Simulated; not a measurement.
CaF$_{2}$, DFT, PBEsol, all-electron PAW with datasets made for the crystal, scalar-relativistic, run on 1 thread of Arm Neoverse V1 on a shared host.

The cell is COD entry 5000222, as deposited and not checked against the literature; nothing was relaxed. The listed cell was then made from it by scaling, straining or moving an atom.

Command: `dft run input.yaml --threads 1 --pin off --max-ram 6144MiB --backend cpu --events-out ev --progress --plain --runs-dir out`

```yaml
crystal:
  lattice:
    - [0.0, 2.785875, 2.73125]
    - [2.785875, 0.0, 2.73125]
    - [2.785875, 2.785875, 0.0]
  atoms:
    - { symbol: Ca, position: [0.0, 0.0, 0.0] }
    - { symbol: F, position: [0.25, 0.25, 0.25] }
    - { symbol: F, position: [0.75, 0.75, 0.75] }
kpoints:
  mp_grid: { grid: [8, 8, 8] }
scf:
  occupations: { method: fermi_dirac, width: 0.02 }
hamiltonian:
  xc: pbesol
  pseudopotentials: { kind: all_electron, datasets: crystal }
output:
  forces: true
  stress: true
  eigenvalues: true
  efg: { contact_densities: true }
```

Question: How large is the problem that the program sets up?

Answer: 59 irreducible k-points, 531 plane waves at Γ, 16 bands.

Question: Estimate the wall time and the peak memory.

Answer: 6.7 s of wall time for 7 SCF iterations, with a peak of 0.42 GiB. Times on shared machines scatter by tens of per cent.

Question: And the same cell and mesh by PAW (frozen-core files), asked for forces, stress, eigenvalues, efg, on the same hardware?

Answer: 3.1 s, peak memory 0.33 GiB.
